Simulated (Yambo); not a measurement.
# AlAs (F-43m) in Yambo: further runs, part 2 of 3

Yambo 5.3.0.

## Step 3: Hartree-Fock levels, LDA

hf2.in

```
rim_cut
HF_and_locXC
RandQpts= 1000000
RandGvec= 50 RL
EXXRLvcs= 80 Ry
VXCRLvcs= 80 Ry
% QPkrange
 1 | 16 | 9 | 11 |
%
```

scf.in

```
&CONTROL
  calculation = 'scf'
  prefix = 'pwscf'
  outdir = './tmp'
  pseudo_dir = './pseudo'
/
&SYSTEM
  ibrav = 0
  nat = 2
  ntyp = 2
  ecutwfc = 80
  nbnd = 15
  occupations = 'smearing'
  smearing = 'fd'
  degauss = 0.00367493
  force_symmorphic = .true.
/
&ELECTRONS
  conv_thr = 4d-10
  electron_maxstep = 120
  mixing_beta = 0.5
/
ATOMIC_SPECIES
As    74.9216 As.upf
Al    26.9815 Al.upf
CELL_PARAMETERS angstrom
   0.0000000000    2.8304000000    2.8304000000
   2.8304000000    0.0000000000    2.8304000000
   2.8304000000    2.8304000000    0.0000000000
ATOMIC_POSITIONS crystal
As     0.7500000000    0.7500000000    0.7500000000
Al     0.0000000000    0.0000000000    0.0000000000
K_POINTS automatic
8 8 8 0 0 0
```

nscf.in

```
&CONTROL
  calculation = 'nscf'
  prefix = 'pwscf'
  outdir = './tmp'
  pseudo_dir = './pseudo'
/
&SYSTEM
  ibrav = 0
  nat = 2
  ntyp = 2
  ecutwfc = 80
  nbnd = 159
  occupations = 'fixed'
  force_symmorphic = .true.
/
&ELECTRONS
  conv_thr = 1d-08
  diago_full_acc = .true.
  diago_thr_init = 1d-06
/
ATOMIC_SPECIES
As    74.9216 As.upf
Al    26.9815 Al.upf
CELL_PARAMETERS angstrom
   0.0000000000    2.8304000000    2.8304000000
   2.8304000000    0.0000000000    2.8304000000
   2.8304000000    2.8304000000    0.0000000000
ATOMIC_POSITIONS crystal
As     0.7500000000    0.7500000000    0.7500000000
Al     0.0000000000    0.0000000000    0.0000000000
K_POINTS automatic
6 6 6 0 0 0
```

Potentials or basis: PseudoDojo 0.4.1 SR LDA standard.

Command:

```bash
OMP_NUM_THREADS=1 pw.x -in scf.in > scf.out
OMP_NUM_THREADS=1 pw.x -in nscf.in > nscf.out
cd tmp/pwscf.save; p2y; mv SAVE ../..; cd ../..
OMP_NUM_THREADS=1 yambo
mkdir -p hf2; ln -s $PWD/g0w00/ndb.RIM hf2/
OMP_NUM_THREADS=1 yambo -F hf2.in -J hf2 -C hf2_out
```

Yambo's report:

```text
[... sections 02.01 to 02.04 as in the set-up run ...]

  [02.05] Energies & Occupations
  ==============================

  [X] === General ===
  [X] Electronic Temperature                        :  0.000000  0.000000 [eV K]
  [X] Bosonic    Temperature                        :  0.000000  0.000000 [eV K]
  [X] Finite Temperature mode                       : no
  [X] El. density                                   :  0.39692E+24 [cm-3]
  [X] Fermi Level                                   :  6.247754 [eV]

  [X] === Gaps and Widths ===
  [X] Conduction Band Min                           :  1.353625 [eV]
  [X] Valence Band Max                              :  0.000000 [eV]
  [X] Filled Bands                                  :   9
  [X] Empty Bands                                   :   10  159
  [X] Direct Gap                                    :  1.838096 [eV]
  [X] Direct Gap localized at k                     :  1
  [X] Indirect Gap                                  :  1.353625 [eV]
  [X] Indirect Gap between kpts                     :   1  13
  [X] Last valence band width                       :  2.696782 [eV]
  [X] 1st conduction band width                     :  2.515533 [eV]

 [03] Transferred momenta grid and indexing
 ==========================================

 IBZ Q-points                                      :  16
 BZ  Q-points                                      :  216

 K/Q-points units:
[... 48 lines left out ...]
  PP Number of Atomic Species                      :  2
  NLCC RL compoments                               :  29603
 [WR./hf2//ndb.HF_and_locXC]-----------------------------------------------------
  Brillouin Zone Q/K grids (IBZ/BZ)                :   16  216   16  216
  RL vectors                                       :   4645 [WF]
  Fragmentation                                    : no
  Electronic Temperature                           :  0.000000 [K]
  Bosonic    Temperature                           :  0.000000 [K]
  Green`s function   wavefunctions                 : Slater exchange(X)+Perdew & Wang(C)
  Total number of QP states                        :   48
  Exchange RL vectors                              :   3719
  Exchange summation bands                         :   9
  RIM RL components                                :   51
  RIM random points                                :  1000000

 [xc] E_xc :  -11.50912 [Ha]
      E_xc :  -23.01824 [Ry]

  Local XC kind (lXC) : Slater exchange(X)+Perdew & Wang(C)
  Non-Local XC kind (nlXC) : Hartree-Fock

  Corrections @ K [1] :  [eV]
 <9|nlXC|9> = -15.08396 -0.88952E-17 <9|lXC|9> = -12.75851 -0.94408E-16
 <10|nlXC|10> = -8.014551 -0.30438E-17 <10|lXC|10> = -11.85322  0.94406E-16
 <11|nlXC|11> = -4.971831 -0.70264E-18 <11|lXC|11> = -9.516101  0.23604E-16
[... 71 lines left out ...]
  Corrections @ K [16] :  [eV]
 <9|nlXC|9> = -13.77279  0.44127E-17 <9|lXC|9> = -10.75294 -0.47203E-16
 <10|nlXC|10> = -5.409866  0.11932E-18 <10|lXC|10> = -9.436951 -0.20655E-16
 <11|nlXC|11> = -5.571862  0.83785E-18 <11|lXC|11> = -9.903083  0.23602E-16

  [05.01] Hartree-Fock occupations report
  =======================================

  [Hartree-Fock] === General ===
  [Hartree-Fock] Electronic Temperature             :  0.000000  0.000000 [eV K]
  [Hartree-Fock] Bosonic    Temperature             :  0.000000  0.000000 [eV K]
  [Hartree-Fock] Finite Temperature mode            : no
  [Hartree-Fock] El. density                        :  0.39692E+24 [cm-3]
  [Hartree-Fock] Fermi Level                        :  6.247754 [eV]

  [Hartree-Fock] === Gaps and Widths ===
  [Hartree-Fock] Conduction Band Min                :  5.128940 [eV]
  [Hartree-Fock] Valence Band Max                   : -2.325451 [eV]
  [Hartree-Fock] Filled Bands                       :   9
  [Hartree-Fock] Empty Bands                        :   10  159
  [Hartree-Fock] Direct Gap                         :  8.002216 [eV]
  [Hartree-Fock] Direct Gap localized at k          :  1
  [Hartree-Fock] Indirect Gap                       :  7.454390 [eV]
  [Hartree-Fock] Indirect Gap between kpts          :   1  13
  [Hartree-Fock] Last valence band width            :  3.391174 [eV]
  [Hartree-Fock] 1st conduction band width          :  2.890446 [eV]
```

o-hf2.hf:

```text
#    K-point            Band               Eo [eV]            Ehf [eV]           Vxc [eV]           Vnlxc [eV]
#
        1                   9                 0.000000          -2.325451          -12.75851          -15.08396
        1                  10                 1.838096           5.676766          -11.85322          -8.014551
        1                  11                 4.263965           8.808235          -9.516101          -4.971831
        2                   9                -0.262316          -2.636380          -12.53416          -14.90823
        2                  10                 2.683545           6.648568          -10.92579          -6.960768
        2                  11                 4.697950           9.349052          -9.697072          -5.045970
[... 40 lines left out ...]
        16                 10                 3.101307           7.128393          -9.436951          -5.409866
        16                 11                 4.044645           8.375867          -9.903083          -5.571862
#
```

Run time: 2.4 min. Hardware: 1 thread of Arm Neoverse V1, shared host; peak memory 0.28 GiB.

Results:

- Band gap on the k mesh, mean-field level: 1.35 eV, indirect (least direct gap 1.84 eV)
- Quasiparticle gap: 7.45 eV
- Least direct quasiparticle gap: 8.00 eV
- Quasiparticle gap at Γ: 8.00 eV
- Band gap of the same states before the correction: 1.35 eV

Quasiparticle terms (eV):
```tsv
k point	band	Kohn-Sham level	Vxc	Σx	Σc	Z	result
(0.000, 0.000, 0.000)	9	0.00	-12.76	-15.08	-	-	-2.33
(0.000, 0.000, 0.000)	10	1.84	-11.85	-8.01	-	-	5.68
(0.000, 0.000, 0.000)	11	4.26	-9.52	-4.97	-	-	8.81
(0.000, 0.000, 0.167)	9	-0.26	-12.53	-14.91	-	-	-2.64
(0.000, 0.000, 0.167)	10	2.68	-10.93	-6.96	-	-	6.65
(0.000, 0.000, 0.167)	11	4.70	-9.70	-5.05	-	-	9.35
(0.000, 0.000, 0.333)	9	-0.66	-12.31	-14.84	-	-	-3.19
(0.000, 0.000, 0.333)	10	2.24	-10.30	-6.35	-	-	6.18
(0.000, 0.000, 0.333)	11	4.84	-9.46	-4.74	-	-	9.56
(0.000, 0.000, -0.500)	9	-0.82	-12.25	-14.86	-	-	-3.43
(0.000, 0.000, -0.500)	10	2.01	-10.26	-6.38	-	-	5.90
(0.000, 0.000, -0.500)	11	4.66	-9.28	-4.60	-	-	9.35
(0.000, 0.167, 0.167)	9	-0.78	-12.08	-14.57	-	-	-3.27
(0.000, 0.167, 0.167)	10	3.23	-9.13	-4.90	-	-	7.46
(0.000, 0.167, 0.167)	11	3.79	-11.87	-7.91	-	-	7.75
(0.000, 0.167, 0.333)	9	-1.23	-11.86	-14.54	-	-	-3.90
(0.000, 0.167, 0.333)	10	3.01	-9.59	-5.55	-	-	7.05
(0.000, 0.167, 0.333)	11	4.42	-10.68	-6.22	-	-	8.87
(0.000, 0.167, -0.500)	9	-1.26	-11.90	-14.62	-	-	-3.98
(0.000, 0.167, -0.500)	10	2.88	-9.75	-5.70	-	-	6.93
```

Caveat: the potentials hold a filled d shell without the s and p states of that shell, which can shift GW gaps by tenths of an eV, either way. A k mesh can miss the band edges.

## Step 4: Optical spectrum, LDA

optics6.in

```
optics
chi
Chimod= "IP"
% BndsRnXd
 1 | 34 |
%
% LongDrXd
 1 | 1 | 0 |
%
% QpntsRXd
 1 | 1 |
%
% EnRngeXd
 0 | 30 | eV
%
% DmRngeXd
 0.2 | 0.2 | eV
%
ETStpsXd= 200
```

scf.in is that of step 3.

nscf.in is that of step 3.

Potentials or basis: PseudoDojo 0.4.1 SR LDA standard.

Command:

```bash
OMP_NUM_THREADS=1 pw.x -in scf.in > scf.out
OMP_NUM_THREADS=1 pw.x -in nscf.in > nscf.out
cd tmp/pwscf.save; p2y; mv SAVE ../..; cd ../..
OMP_NUM_THREADS=1 yambo
OMP_NUM_THREADS=1 yambo -F optics6.in -J optics6 -C optics6_out
```

Yambo's report:

```text
[... sections 02.01 to 02.04 as in the set-up run ...]

  [02.05] Energies & Occupations
  ==============================

  [X] === General ===
  [X] Electronic Temperature                        :  0.000000  0.000000 [eV K]
  [X] Bosonic    Temperature                        :  0.000000  0.000000 [eV K]
  [X] Finite Temperature mode                       : no
  [X] El. density                                   :  0.39692E+24 [cm-3]
  [X] Fermi Level                                   :  6.247754 [eV]

  [X] === Gaps and Widths ===
  [X] Conduction Band Min                           :  1.353625 [eV]
  [X] Valence Band Max                              :  0.000000 [eV]
  [X] Filled Bands                                  :   9
  [X] Empty Bands                                   :   10  159
  [X] Direct Gap                                    :  1.838096 [eV]
  [X] Direct Gap localized at k                     :  1
  [X] Indirect Gap                                  :  1.353625 [eV]
  [X] Indirect Gap between kpts                     :   1  13
  [X] Last valence band width                       :  2.696782 [eV]
  [X] 1st conduction band width                     :  2.515533 [eV]

[... 25 lines left out ...]

 [WARNING] [Xd] User bands 1-34 break level degeneracy

 [04] Dipoles
 ============

  [04.01] Setup: observables and procedures
  =========================================

  [WF-Oscillators/G space/Transverse up loader] Normalization (few states)  min/max  :  0.82085E-17   1.0000

  [WR./optics6//ndb.dipoles]------------------------------------------------------
   Brillouin Zone Q/K grids (IBZ/BZ)                :   16  216   16  216
   RL vectors                                       :   4645 [WF]
   Fragmentation                                    : yes
   Electronic Temperature                           :  0.000000 [K]
   Bosonic    Temperature                           :  0.000000 [K]
   DIP band range                                   :    1   34
   DIP band range limits                            :   9  10
   DIP e/h energy range                             : -1.000000 -1.000000 [eV]
   RL vectors in the sum                            :   4645
   [r,Vnl] included                                 : yes
   Bands ordered                                    : yes
   Direct v evaluation                              : no
   Approach used                                    : G-space v
   Dipoles computed                                 : R V P [G-space]
   Wavefunctions                                    : Slater exchange(X)+Perdew & Wang(C)

  [WARNING] [r,Vnl^pseudo] included in position and velocity dipoles.

  [WARNING] In case H contains other non local terms, these are neglected

 [05] Optics
 ===========

 [X-CG] R(p) Tot o/o(of R):    2553   48600     100
```

o-optics6.eel_q1_ip:

```text
# Electron Energy Loss @ Q(1):  0.707106781     0.707106781      0.00000000    [q->0 direction]
#
# [ X ] Hartree size                              :  1
# [GEN] GF Energies                               : Slater exchange(X)+Perdew & Wang(C)
# [GEN] Green`s Function                          : T-ordered
#
# [GEN] Gauge                                     : Length
# [GEN] [r,Vnl] included                          : yes
#
#    E[1] [eV]          Im(eel)            Re(eel)
#
        0.000000           0.004035          -0.081683
        0.150754           0.004051          -0.081544
        0.301508           0.004097          -0.081126
        0.452261           0.004177          -0.080421
        0.603015           0.004298          -0.079419
        0.753769           0.004468          -0.078101
[... 192 lines left out ...]
        29.84925           0.048438          -1.360201
        30.00000           0.050479          -1.353507
#
```

o-optics6.eps_q1_ip:

```text
# Absorption @ Q(1):  0.707106781     0.707106781      0.00000000    [q->0 direction]
#
# [ X ] Hartree size                              :  1
# [GEN] GF Energies                               : Slater exchange(X)+Perdew & Wang(C)
# [GEN] Green`s Function                          : T-ordered
#
# [GEN] Gauge                                     : Length
# [GEN] [r,Vnl] included                          : yes
#
#    E[1] [eV]          Im(eps)            Re(eps)
#
        0.000000           0.603351           12.21265
        0.150754           0.607659           12.23311
        0.301508           0.620907           12.29518
        0.452261           0.644139           12.40105
        0.603015           0.679365           12.55464
        0.753769           0.730105           12.76218
[... 192 lines left out ...]
        29.84925           0.026148           0.734254
        30.00000           0.027516           0.737795
#
```

Run time: 2.1 min. Hardware: 1 thread of Arm Neoverse V1, shared host; peak memory 0.25 GiB.

What came out:

```
Band gap on the k mesh, mean-field level       : 1.35 eV, indirect (least direct gap 1.84 eV)
Electronic dielectric constant along the field : 12.21
```

Dielectric function (along the field direction of the input):
| energy (eV) | real part | imaginary part |
| --- | --- | --- |
| 0.30 | 12.30 | 0.62 |
| 1.21 | 13.83 | 1.07 |
| 2.26 | 16.71 | 3.26 |
| 3.32 | 12.42 | 8.66 |
| 4.37 | -13.61 | 19.68 |
| 5.43 | -1.91 | 8.97 |
| 6.48 | -3.22 | 7.78 |
| 7.39 | -4.98 | 4.12 |
| 8.44 | -3.21 | 1.80 |
| 9.50 | -2.03 | 1.39 |
| 10.55 | -1.67 | 1.12 |
| 11.61 | -1.17 | 0.58 |
| 12.66 | -0.68 | 0.52 |
| 13.57 | -0.43 | 0.47 |
| 14.62 | -0.20 | 0.26 |
| 15.68 | -0.11 | 0.26 |
| 16.73 | 0.08 | 0.22 |
| 17.79 | 0.23 | 0.19 |
| 18.84 | 0.21 | 0.18 |
| 19.90 | 0.34 | 0.13 |

Energy-loss function:
```json
{"energy (eV)": "0.0", "loss": "0.004"}
{"energy (eV)": "1.4", "loss": "0.006"}
{"energy (eV)": "2.6", "loss": "0.013"}
{"energy (eV)": "3.9", "loss": "0.024"}
{"energy (eV)": "5.3", "loss": "0.118"}
{"energy (eV)": "6.5", "loss": "0.110"}
{"energy (eV)": "7.8", "loss": "0.094"}
{"energy (eV)": "9.2", "loss": "0.229"}
{"energy (eV)": "10.4", "loss": "0.301"}
{"energy (eV)": "11.8", "loss": "0.357"}
{"energy (eV)": "13.1", "loss": "0.867"}
{"energy (eV)": "14.3", "loss": "1.259"}
{"energy (eV)": "15.7", "loss": "3.256"}
{"energy (eV)": "16.9", "loss": "4.183"}
{"energy (eV)": "18.2", "loss": "2.567"}
{"energy (eV)": "19.6", "loss": "0.956"}
{"energy (eV)": "20.8", "loss": "0.556"}
{"energy (eV)": "22.2", "loss": "0.359"}
{"energy (eV)": "23.5", "loss": "0.278"}
{"energy (eV)": "24.7", "loss": "0.185"}
{"energy (eV)": "26.1", "loss": "0.109"}
{"energy (eV)": "27.4", "loss": "0.098"}
{"energy (eV)": "28.6", "loss": "0.058"}
{"energy (eV)": "30.0", "loss": "0.050"}
```

Caveat: spectra need much finer meshes, so this one isn't converged; independent-particle spectra lack excitons.

(Continued in part 3 of 3.)
